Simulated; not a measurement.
SnS2 from a database structure: a band-structure calculation in a plane-wave code (PBE). The cell was relaxed beforehand with r2SCAN+rVV10.

```yaml
crystal:
  lattice:
    - [3.6608685911, 0.0, 0.0]
    - [-1.8304342955, 3.1704051998, 0.0]
    - [0.0, 0.0, 11.9399498698]
  atoms:
    - { symbol: Sn, position: [0.3333333333, 0.6666666667, 0.6250356554] }
    - { symbol: Sn, position: [0.6666666667, 0.3333333333, 0.1250356554] }
    - { symbol: S, position: [0.6666666667, 0.3333333333, 0.7476054865] }
    - { symbol: S, position: [0.3333333333, 0.6666666667, 0.2476054865] }
    - { symbol: S, position: [0.0, 0.0, 0.0023608579] }
    - { symbol: S, position: [0.0, 0.0, 0.5023608579] }
kpoints:
  mp_grid: { grid: [12, 12, 2] }
  band_path:
    path:
      - [[0.0, 0.0, 0.0], [0.5, 3.05828955888e-17, 6.65917613579e-18], [0.3333333333333, 0.3333333333333, 4.492010632357e-18], [0.0, 0.0, 0.0], [2.603687216893e-35, -1.755346576844e-35, 0.5], [0.5, 3.042812608761e-17, 0.5], [0.3333333333333, 0.3333333333333, 0.5], [2.603687216893e-35, -1.755346576844e-35, 0.5]]
      - [[0.5, 3.042812608761e-17, 0.5], [0.5, 3.05828955888e-17, 6.65917613579e-18]]
      - [[0.3333333333333, 0.3333333333333, 0.5], [0.3333333333333, 0.3333333333333, 4.492010632357e-18]]
    npoints: 10
hamiltonian:
  xc: pbe
scf:
  occupations: { method: fermi_dirac, width: 0.02 }
  n_extra_bands: 5
output:
  forces: true
  stress: true
  eigenvalues: true
```

The output follows, shortened, with numbered blanks.
```
Functional definition: PBE
Crystal: 6 atoms, lattice volume = 138.580 Å³
[1]
Bands: 31, of which v1, the nominal top of the filled ones, is band 26 counted from 1 (25 counted from 0)
[2]
preconditioner: auto → Resta (q_TF=auto, 2.317 Å⁻¹)  ε∞=3.2  [insulator: Δε(μ)=1.289 eV  σ=0.020 eV  ℏωp=22.7 eV]
NSCF: frozen V_eff on 93 k-points
SCF converged after 7 iterations
Free energy (F): -15658.859997 eV
Fermi energy:    6.874322 eV
--- Forces (eV/Å), atoms counted from 1 ---
[3]
--- Stress (GPa, compression-positive) ---
[4]
--- Band table (eV; the first three rows and the last of 38) ---
  k-point 0: bands = […, 5.6002, 5.8835, 5.8835, 5.9960, 5.9960, 6.1993, 8.1531, 9.2470, 9.8465, 9.9720, …]
  k-point 1: bands = […, 5.5456, 5.5456, 5.9463, 5.9463, 5.9463, 5.9463, 8.8090, 8.8090, 9.9057, 9.9057, …]
  k-point 2: bands = […, 5.3727, 5.6155, 5.6939, 5.9482, 6.0812, 6.2027, 8.5953, 9.3000, 10.2556, 10.3694, …]
  k-point 37: bands = […, 2.8766, 2.8766, 5.4245, 5.4245, 5.4266, 5.4266, 8.7871, 8.7871, 12.3006, 12.3006, …]
```

**Question.** What stood in the gaps? They hold the stress, the forces, cutoff and plane waves at Γ, the symmetry found.

**Answer.**
```
[1]
Basis set: ecut = 420 eV, 2691 PW (Γ)
[2]
Symmetry: 12 space group operations
Space group: P63mc (ITA 186)
[3]
  atom   1  Sn      0.00000      0.00000    -0.00011
  atom   2  Sn      0.00000      0.00000    -0.00011
  atom   3  S       0.00000      0.00000      0.21985
  atom   4  S       0.00000      0.00000      0.21985
  atom   5  S       0.00000      0.00000    -0.21978
  atom   6  S       0.00000      0.00000    -0.21978
[4]
        3.042691       0.000000       0.000000
        0.000000       3.042691       0.000000
        0.000000       0.000000       3.176980
  P = ⅓ Tr σ = 3.0875 GPa (30.875 kbar)
```

Levels along the path, in eV from the valence top (v1 is the last filled band, c1 the first empty one):
```
point  distance (1/Å)     v2     v1    c1    c2
    Γ            0.00  -0.22  -0.02  1.94  3.03
    ·            0.50  -0.12  -0.10  2.33  2.64
    M            0.99  -0.35  -0.28  1.28  1.65
    ·            1.28  -0.46  -0.43  2.17  2.36
    K            1.56  -0.85  -0.34  2.67  2.67
    ·            2.14  -0.73  -0.06  2.66  2.93
    Γ            2.71  -0.22  -0.02  1.94  3.03
    ·            2.84  -0.23  -0.23  2.17  2.91
    A            2.97  -0.27  -0.27  2.59  2.59
    ·            3.47  -0.23  -0.23  2.48  2.48
    L            3.96  -0.42  -0.42  1.57  1.57
    ·            4.25  -0.53  -0.53  2.29  2.29
    H            4.53  -0.79  -0.79  2.57  2.57
    ·            5.11  -0.22  -0.22  2.80  2.80
    A            5.68  -0.27  -0.27  2.59  2.59
    L            5.68  -0.42  -0.42  1.57  1.57
    ·            5.78  -0.51  -0.34  1.42  1.65
    ·            5.91  -0.35  -0.28  1.29  1.65
    M            5.94  -0.35  -0.28  1.28  1.65
    H            5.94  -0.79  -0.79  2.57  2.57
    ·            6.02  -0.80  -0.59  2.59  2.59
    ·            6.15  -0.85  -0.36  2.66  2.66
    K            6.20  -0.85  -0.34  2.67  2.67
```

The PBE gap is indirect, 1.28 eV (K–Γ (0.70 of the way from K) to M), below the direct gap of 1.56 eV at M. Edges are sought over the mesh and the listed points. With the atoms held, the mean pressure is +3.09 GPa (compression positive). The largest force is 0.22 eV/Å.

Command: `dft run input.yaml --threads 4 --pin off --max-ram 5529MiB --backend cpu --events-out ev --progress --plain --runs-dir out`. Wall time 7.4 s on 4 threads of Arm Neoverse V2, with other jobs on the host; peak host memory 0.52 GiB.

The values are computed, spin-unpolarised, and not measurements.

Spin-orbit coupling is left out.
